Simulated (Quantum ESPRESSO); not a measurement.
HfPbO3: zone-centre phonons under several settings

```
CELL_PARAMETERS angstrom
4.15548 0.00000 0.00000
0.00000 4.15548 0.00000
0.00000 0.00000 4.15548
ATOMIC_POSITIONS crystal
Pb 0.00000 0.00000 0.00000
Hf 0.50000 0.50000 0.50000
O 0.50000 0.50000 0.00000
O 0.50000 0.00000 0.50000
O 0.00000 0.50000 0.50000
```

The cell comes from a database or a generator and needn't be the stable form of this composition.

All runs used Quantum ESPRESSO 7.5; potentials GBRV 1.5 PBE; k mesh 2 × 2 × 2, shifted; no spin polarisation; cutoff 612 eV; occupations smeared at first, fixed for the response.

| level | geometry | volume (Å³/atom) | pressure (GPa) | lowest optical mode without the field (cm⁻¹) | highest optical mode without the field (cm⁻¹) | sum of the Born charges (e) |
| --- | --- | --- | --- | --- | --- | --- |
| PBE | relaxed at 0 GPa | 14.38 | 0.0 | 90i | 548 | -0.29 |
| PBE | relaxed at 10 GPa | ? | 10.0 | ? | ? | ? |
| PBE | relaxed at 25 GPa | 12.79 | 25.1 | 66i | 715 | -0.46 |
| PBE | relaxed at 50 GPa | 11.81 | 50.1 | 31i | 836 | -0.60 |
| PBE | relaxed at 80 GPa | 10.99 | 80.0 | 54 | 951 | -0.72 |

What stands in the row left open?

Volume 13.63 Å³/atom; lowest optical mode without the field 81i cm⁻¹; highest optical mode without the field 623 cm⁻¹; sum of the Born charges -0.37 e.

Values marked i are imaginary: the cell is unstable against those modes at that level, or the meshes are too thin.

Caveats: all runs use coarse meshes; some modes are imaginary (some runs); the cell is more than 3 GPa from zero pressure, which shifts response properties (some runs); the volume moved by over 15 % at a fixed basis, so the end points are rough (some runs).

For the row left open. Caveat: the k mesh is coarse (spacing up to 0.76 Å⁻¹), so the values aren't converged; the mesh is thin for the dielectric tensor, Born charges and intensities, which usually come out too large; some modes are imaginary; the cell is more than 3 GPa from zero pressure, which shifts response properties; the Born charges break their sum rule by 0.37 e, a sign of too thin a mesh.

Run times: 5 timed runs behind this (PBE phonon) needed 6.2 to 6.8 min of wall time each (median 6.7 min), on one thread of Arm Neoverse V1. The hosts were shared with other jobs.
